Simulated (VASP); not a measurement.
MnRh under changes of volume

One of the cells (14.385 Å³/atom); the others are scaled copies at fixed shape and fractional positions:

```
Rh Mn
1.0
     3.06416    0.00000    0.00000
     0.00000    3.06416    0.00000
     0.00000    0.00000    3.06416
Rh Mn
1 1
Direct
  0.50000 0.50000 0.50000
  0.00000 0.00000 0.00000
```

```yaml
Program: VASP 6.6.1
Functional: PBEsol
Potentials_or_basis: VASP PAW PBE potentials, release 64 (Rh_pv, Mn_pv)
Cutoff: 520 eV
k_mesh: 9 × 9 × 9
Occupations: fermi-dirac, width 0.05 eV
Spin: collinear spin, ferromagnetic start
Starting_moments: "[0.6, 4.0] μB"
```

| volume (Å³/atom) | energy over the lowest point (meV/atom) | pressure (GPa) | moment (μB per cell) |
| --- | --- | --- | --- |
| 13.257 | 0.00 | 1.4 | 4.03 |
| 13.539 | 1.37 | -2.9 | 4.05 |
| 13.821 | 9.92 | -6.7 | 4.07 |
| 14.385 | ? | ? | ? |
| 14.667 | 70.10 | -15.6 | 4.10 |
| 14.949 | 99.75 | -18.0 | 4.10 |

Question: What does the run at 14.385 Å³/atom give?

Answer: Energy over the lowest point 44.86 meV/atom; pressure -13.0 GPa; moment 4.09 μB per cell.

Worked out: A Birch-Murnaghan fit of order 3 (a polynomial in V^(-2/3)) to the other rows has its minimum at 13.34 Å³/atom with B0 = V·E''(V) = 205 GPa and B' = 4.6. It gives 44.89 meV/atom at 14.385 Å³/atom, against the run's 44.86, and -dE/dV = -13.0 GPa, against -13.0. A parabola through the other rows of the moment, of slope 0.0275 μB per Å³/atom there, gives 4.09 μB, against the run's 4.09.

Energies are extrapolated to zero smearing.

Caveats: the PAW data sets were made with another functional, which shifts forces and pressure a little.

Run times: 5 timed runs behind this (PBEsol equation of state; inputs of 2 atoms) took 16 to 17 s of wall time each (median 16 s), on one MPI rank of Intel Xeon 6975P-C (Granite Rapids). Launch command: `mpirun -np 1 vasp_std > vasp.out`. The hosts were shared, so the times are rough.
